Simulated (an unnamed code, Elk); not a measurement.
## Core holes on B in HfB

```xyz
2
Lattice="0.0000 2.3100 2.3100 2.3100 0.0000 2.3100 2.3100 2.3100 0.0000" Properties=species:S:1:pos:R:3 pbc="T T T"
Hf    2.3100    2.3100    2.3100
B     0.0000    0.0000    0.0000
```

The cell is entry 1511179 of the Crystallography Open Database, unrelaxed.

Computed with Elk 11.2.3 (with local patches); functional PBE, scalar-relativistic. Settings: a Γ-centred 10×10×10 k mesh, Fermi–Dirac smearing of 0.082 eV, R·Kmax = 7, lmax = 8, sphere radii Hf 2.52, B 1.62 bohr, no spin polarisation. Methods: all-electron APW+lo with Dirac cores.

Spin–orbit coupling is left out of the bands (the Dirac cores keep it), which matters for the heavy atoms. Elk's basis wasn't converged run by run.

Part or all of an electron is taken from a core state of atom 2 (B) and put into the lowest empty bands, so the cell stays neutral. The hole repeats at 3.3 Å and is shared by both spins, which makes its energy higher than that of a spin-polarised hole, most of all for deep s shells.

PAW puts the pressure of this cell at 29.7 GPa.

| hole | ground-state level below the Fermi level (eV) | ΔE per electron (eV) | level below the new Fermi level (eV) | valence charge drawn into the sphere (e) |
| --- | --- | --- | --- | --- |
| 0.50 in 1s | 171.43 | ? | 190.80 | 0.489 |
| 1.00 in 1s | 171.43 | ? | 209.77 | 1.043 |

Question: Give the missing entry: row "0.50 in 1s", column "ΔE per electron (eV)".

Answer: 181.16.

Question: Fill in "ΔE per electron (eV)" for the row "1.00 in 1s".

Answer: 190.74.

Question: Which two entries should agree by Slater's transition-state argument, and do they?

Answer: The level at half a hole and the energy of the whole hole: 190.80 against 190.74 eV, a difference of 0.06 eV. The whole hole costs 19.3 eV more than the depth of the ground-state level.

Question: What does the unnamed code give on PAW files with a hole dataset, in the same cell and mesh (cutoff 420 eV, files made under PBE, valence with spin)?

Answer: 1s 184.82 eV. The two programs treat the hole's spin and the core's relativity in different ways, so their absolute values needn't agree.

The p density of states in the atom's sphere (states/eV, from each run's Fermi level), which dipole absorption from the hole's shell reaches:

```
E (eV)  ground state  whole hole
  -1.0         0.502       0.229
  -0.5         0.404       0.115
   0.0         0.248       0.061
   0.5         0.160       0.067
   1.0         0.116       0.069
   1.5         0.066       0.075
   2.0         0.049       0.077
   2.5         0.089       0.085
   3.0         0.096       0.104
   3.5         0.084       0.105
   4.0         0.075       0.088
   4.5         0.086       0.107
   5.0         0.084       0.137
   5.5         0.076       0.158
   6.0         0.120       0.184
   6.5         0.138       0.138
   7.0         0.151       0.098
   7.5         0.186       0.077
   8.0         0.134       0.077
   8.5         0.091       0.089
   9.0         0.082       0.080
   9.5         0.073       0.072
```

Wall-clock times with 2 atoms in the input: unnamed code, 4.9 s, on one thread of Intel Xeon Platinum 8488C (Sapphire Rapids). The hosts were shared, so the times are rough. The unnamed code was a development build.
